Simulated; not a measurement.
Stationary points along a deformation path in ScF3

Method: DFT PBEsol, scalar-relativistic, plane waves, PAW. Settings: plane waves to 420 eV, k-mesh 6×6×6 (Γ-centred), Gaussian smearing 0.05 eV. No spin polarisation. Energies are free energies at this smearing, counted from the undisturbed cell; pressure is positive in compression.

The starting cell (as given, not relaxed at this level; it stands at 0.6 GPa):

```
CELL_PARAMETERS angstrom
4.01245 0.00000 0.00000
0.00000 4.01245 0.00000
0.00000 0.00000 4.01245
ATOMIC_POSITIONS crystal
Sc 0.00000 0.00000 0.00000
F 0.50000 0.00000 0.00000
F 0.00000 0.50000 0.00000
F 0.00000 0.00000 0.50000
```

At fixed volume and fractional coordinates, lengths along (0.000, 0.000, 1.000) are scaled against those across it; ρ is that ratio over its starting value. V = 16.150 Å³/atom. Δσ is the stress along the axis less the mean stress across it (compression positive).

```
    ρ  ΔE (meV/atom)  Δσ (GPa) space group
0.707         1433.2    151.28       P4/mmm
0.850          249.9     50.03       P4/mmm
1.000            0.0      0.00        Pm-3m
1.200          238.3    -37.42       P4/mmm
1.414          828.1    -70.43       P4/mmm
```

How does the stress give the slope of the energy, and where is the energy stationary?

Along the path d ln(length) is 2/3 d ln ρ on the axis and −1/3 d ln ρ across it, so dE/d ln ρ = −(2/3) V Δσ: the energy falls with ρ where Δσ is positive. Δσ vanishes or changes sign at ρ = 1.000 (Pm-3m), a minimum at 0.0 meV/atom. Pairs of stationary points between two samples would go unseen, and could change a minimum read from distant neighbours into a maximum. At ρ = 1.000 the cell is cubic, where symmetry alone makes the stress isotropic and the slope zero.

Timing: 5 of the runs behind this (PBEsol single point; inputs of 4 atoms) took 1.8 to 3.2 s of wall time each (median 3.1 s), on one thread (processor not recorded). Launch command: `dft run input.yaml --threads 1 --pin off --max-ram 1228MiB --backend cpu --events-out ev --progress --plain --runs-dir out`. The program was a development build.
